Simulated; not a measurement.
**CuCl2 under changes of volume**

One of the cells (46.505 Å³/atom); the others are scaled copies at fixed shape and fractional positions:

```
Cu Cl
1.0
    -2.25486    2.25486    6.85990
     2.25486   -2.25486    6.85990
     2.25486    2.25486   -6.85990
Cu Cl
1 2
Direct
  0.00000 0.00000 0.00000
  0.00000 0.50000 0.50000
  0.50000 0.00000 0.50000
```

Measurements of this composition are mostly on another form, of space group No. 12.

- Program: an electronic-structure code
- Functional: LDA
- Potentials or basis: all-electron LAPW, scalar-relativistic
- Cutoff: 286 eV (chosen from the basis error)
- Basis error allowed: 0.002 eV/atom
- k mesh: 8 × 8 × 8
- Occupations: fermi-dirac, width 0.05 eV
- Spin: no spin polarisation

| volume (Å³/atom) | energy over the lowest point (meV/atom) | pressure (GPa) |
| --- | --- | --- |
| 43.714 | 0.00 | -0.5 |
| 44.644 | 4.47 | -1.0 |
| 45.574 | 11.79 | -1.5 |
| 46.505 | ? | ? |
| 47.435 | 33.67 | -2.2 |
| 48.365 | 47.65 | -2.6 |
| 49.295 | 63.33 | -2.8 |

Question: What does the run at 46.505 Å³/atom give?

Answer: Energy over the lowest point 21.62 meV/atom; pressure -1.9 GPa.

Worked out: A Birch-Murnaghan fit of order 3 (a polynomial in V^(-2/3)) to the other rows has its minimum at 42.92 Å³/atom, just outside them, with B0 = V·E''(V) = 29 GPa and B' = 4.9 at fixed shape and positions, which overstates the stiffness. It gives 21.63 meV/atom at 46.505 Å³/atom, against the run's 21.62, and -dE/dV = -1.9 GPa, against -1.9.

Energies are extrapolated to zero smearing.

Caveats: an odd number of electrons without spin polarisation forces a metal; a magnetic or distorted state may lie lower; the run has no spin polarisation.

Timing: 7 timed runs behind this (LDA single point; inputs of 3 atoms) needed 36 to 46 s of wall time each (median 41 s), on 2 threads of AMD EPYC 7R43 (Zen 3). Launch command: `dft run input.yaml --threads 2 --pin off --max-ram 6144MiB --backend cpu --events-out ev --progress --plain --runs-dir out`. The hosts were shared, so the times are rough. The program was a development build.
